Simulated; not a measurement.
**Structures of CrB: which is lowest?**

Plane-wave DFT with scalar-relativistic PAW potentials, cutoff 420 eV, Γ-centred meshes chosen by cell and gap, Gaussian smearing with energies taken to zero width. Every cell was relaxed (cell and atoms) in a run of its own, within the symmetry of its start. Functional: PBE.

Relaxed structures (starts from databases or built by putting these elements on another compound's sites):
A. Cmmm, 4 atoms in the computed cell, a = 4.779 Å, b = 5.726 Å, c = 2.499 Å; sites (symmetry × multiplicity) Cr m2m × 4, B 2mm × 4; start: built
B. Cmcm, 4 atoms in the computed cell, a = 2.925 Å, b = 7.836 Å, c = 2.914 Å; sites (symmetry × multiplicity) Cr m2m × 4, B m2m × 4; start: database

Problem. Rank them by energy. Could pressure change the order?

Solution.
```tsv
structure	group	E − E(lowest) (meV/atom)	V (Å³/atom)	gap on mesh (eV)
B	Cmcm	0.0	8.35	0.00
A	Cmmm	504	8.55	0.00
```

B is lowest, 504 meV/atom under A. The lowest is also the densest of these, so pressure wouldn't bring one of the others in at first order. Other structures may lie lower than all of these, and vibrations aren't counted.

Spin polarisation was left out, and a magnetic state may lie lower.

Cost: 3 timed runs behind this (PBE cell relaxation; inputs of 2 to 4 atoms) took 20 s to 2 min of wall time each, on one thread of Arm Neoverse V1. Launch command: `dft run input.yaml --threads 1 --pin off --max-ram 2560MiB --backend cpu --events-out ev --progress --plain --runs-dir out`. The hosts were shared, so the times are rough. The program was a development build.
